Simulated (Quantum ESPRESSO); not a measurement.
Input of a Quantum ESPRESSO 7.5 run:

Contents of pw.in:

```
&CONTROL
  calculation = 'scf'
  prefix = 'pwscf'
  outdir = './tmp'
  pseudo_dir = './pseudo'
  tprnfor = .true.
  tstress = .true.
  disk_io = 'nowf'
/
&SYSTEM
  ibrav = 0
  nat = 2
  ntyp = 2
  ecutwfc = 65
  ecutrho = 780
  nbnd = 27
  occupations = 'smearing'
  smearing = 'fd'
  degauss = 0.00367493
  nspin = 2
  starting_magnetization(1) = 0
  starting_magnetization(2) = 0.3667
/
&ELECTRONS
  conv_thr = 4d-10
  electron_maxstep = 120
  mixing_beta = 0.3
/
ATOMIC_SPECIES
Pd   106.4200 Pd_ONCV_PBE-1.0.oncvpsp.upf
Mn    54.9380 mn_pbe_v1.5.uspp.F.UPF
CELL_PARAMETERS angstrom
   2.8770000000    0.0000000000    0.0000000000
   0.0000000000    2.8770000000    0.0000000000
   0.0000000000    0.0000000000    3.5850000000
ATOMIC_POSITIONS crystal
Pd     0.5000000000    0.5000000000    0.5000000000
Mn     0.0000000000    0.0000000000    0.0000000000
K_POINTS automatic
9 9 8 0 0 0
```

Potentials or basis: SSSP 1.3 efficiency PBE.

Launch:

```sh
$ OMP_NUM_THREADS=1 pw.x -in pw.in > pw.out
```

Task: Estimate the site moments.

Result: Pd +0.36; Mn +3.92 μB.

Task: Predict the pressure.

Result: 3.1 GPa.

Task: Predict the net moment.

Result: 4.39 μB per cell.

Task: What does it give for the band gap on the k mesh?

Result: None (metal or under the smearing width).

Stress tensor (GPa, compression positive):
```
 4.82  0.00  0.00
 0.00  4.82  0.00
 0.00  0.00 -0.36
```

The PBE single point behind this (2 atoms in its input) took 2.2 min on one thread of Arm Neoverse V1. The host was shared, so the time is rough.
